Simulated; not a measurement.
## Kick test of a cell of Al3Pd2

It was relaxed at this level from a Materials Project cell.

The calculation used DFT PBE, scalar-relativistic, plane waves, PAW. Cutoff 420 eV; k points 12×12×8 on the computed 5-atom cell (Γ-centred); Gaussian smearing, width 0.10 eV; no spin polarisation.

The cell below (5 atoms, space group P-3m1 (No. 164)) is relaxed within its symmetry.

```yaml
crystal:
  lattice:
    - [4.24811, 0.00000, 0.00000]
    - [-2.12405, 3.67897, 0.00000]
    - [0.00000, 0.00000, 5.20176]
  atoms:
    - { symbol: Al, position: [0.00000, 0.00000, 0.00000] }
    - { symbol: Al, position: [0.33333, 0.66667, 0.64536] }
    - { symbol: Al, position: [0.66667, 0.33333, 0.35464] }
    - { symbol: Pd, position: [0.33333, 0.66667, 0.15756] }
    - { symbol: Pd, position: [0.66667, 0.33333, 0.84244] }
```

For the test a repeat of it with 10 atoms (edges 4.25, 5.20, 7.36 Å) was strained at random (σ = 1.5 % a component), the atoms were moved at random (σ = 0.05 Å), and all was relaxed again on a coarse 6×4×4 mesh (in the run’s order of axes) with 0.20 eV smearing, with no symmetry imposed.

Question: Does it come back?

Answer: It returns, within 1 meV/atom of the unmoved cell on that mesh and with the same symmetry when read at 0.1 Å (C2/m at 0.01 Å, so small strains and shifts remain). No instability shows in this cell; modes of other wave vectors, which need another repeat, aren't tested.

Wall times, where recorded: PBE single point (10 atoms), 19 s; PBE cell relaxation (2 runs, 5 to 10 atoms), 72 s to 5.3 min each. They ran on one thread of Arm Neoverse V1. Launch command: `dft run input.yaml --threads 1 --pin off --max-ram 2560MiB --backend cpu --events-out ev --progress --plain --runs-dir out`. Each time covers all that its run computed. The hosts were shared with other jobs. The program was a development build.
